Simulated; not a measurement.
## Two runs on YN

The cell is the one relaxed in the Materials Project (mp-2114), not relaxed further here; entries there can be hypothetical. The listed cell was then made from it by scaling, straining or moving an atom.

First run: DFT, r2SCAN, all-electron LAPW, scalar-relativistic.

Command: `dft run input.yaml --threads 1 --pin off --max-ram 2048MiB --backend cpu --events-out ev --progress --plain --runs-dir out` The run took 35 s on 1 thread of Arm Neoverse V1, on a shared host, peak memory 0.48 GiB.

```yaml
crystal:
  lattice:
    - [0.0, 2.4805804315, 2.4805804315]
    - [2.4805804315, 0.0, 2.4805804315]
    - [2.4805804315, 2.4805804315, 0.0]
  atoms:
    - { symbol: "Y", position: [0.0, 0.0, 0.0] }
    - { symbol: "N", position: [0.5, 0.5, 0.5] }
kpoints:
  mp_grid: { grid: [13, 13, 13] }
scf:
  occupations: { method: fermi_dirac, width: 0.08 }
hamiltonian:
  xc: r2scan
  pseudopotentials: { kind: all_electron, lapw: { basis_error: 0.00025 } }
output:
  forces: true
  stress: true
  eigenvalues: true
```

Result: converged; pressure -6.21 GPa; gap on the k mesh 0.67 eV (the mesh can miss the band edges); 10 SCF iterations.

The input is then changed:

```diff
@@ -14,4 +14,5 @@
   xc: r2scan
   pseudopotentials: { kind: all_electron, lapw: { basis_error: 0.00025 } }
+  dispersion: d3bjatm
 output:
   forces: true
```

What does the second run give?

It converged; pressure -7.33 GPa; gap on the k mesh 0.67 eV (the mesh can miss the band edges); 10 SCF iterations.
